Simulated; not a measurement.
The calculation used DFT PBE, scalar-relativistic, plane waves, PAW. Cutoff 420 eV, Γ-centred meshes of about 0.25 Å⁻¹ or finer for metals and 0.3 Å⁻¹ for insulators (2π included), Gaussian smearing. Collinear spin where magnetic atoms keep a moment.

Relaxed structures of MnAs, with energies over the first row. Coordination counts As atoms around Mn (those within 1.25 times the shortest such distance or 1.15 times the sum of covalent radii; a plus sign parts nearer from farther groups).

```
#                            form         sites  V (Å³/atom)  coordination  ΔE (meV/atom)                             moments
1  nickel arsenide type, P6_3/mmc  Mn 2a; As 2d         15.9          Mn 6              0  ferromagnetic moments up to 2.9 μB
2                          P4/nmm  Mn 2c; As 2c         14.4        Mn 5+1            111  ferromagnetic moments up to 2.3 μB
```

A further structure, relaxed alike (ferromagnetic moments up to 3.6 μB):

```yaml
crystal:
  lattice:
    - [0.00000, 2.58364, 2.58364]
    - [2.58364, 0.00000, 2.58364]
    - [2.58364, 2.58364, 0.00000]
  atoms:
    - { symbol: Mn, position: [0.00000, 0.00000, 0.00000] }
    - { symbol: As, position: [0.50000, 0.50000, 0.50000] }
```

Question: Place it among the others.

Answer: It is the highest, 149 meV/atom above row 1, with space group Fm-3m (No. 225) and 17.2 Å³/atom; it is of the rock salt type. Counting As atoms around Mn, this cell and row 1 both have Mn 6. Mn is surrounded by 6 As at 2.58 Å; As is surrounded by 6 Mn at 2.58 Å.

Another magnetic order may lie lower. With atoms moved at random, row 1 came back. Row 2 and the further cell had no clear such test and can be saddle points. Row 1 has the structure into which a cell as deposited in COD relaxes.

Wall-clock times, where recorded: PBE cell relaxation (5 runs, 2 to 4 atoms), 24 to 80 s each on one thread; PBE phonon run, 3.8 min on 3 threads. They ran on AMD EPYC 9R45 (Zen 5). Launch command of the longest: `dft run input.yaml --threads 3 --pin off --max-ram 7680MiB --backend cpu --events-out ev --progress --plain --runs-dir out`. Each time covers all that its run computed. The hosts were shared with other jobs. The program was a development build.
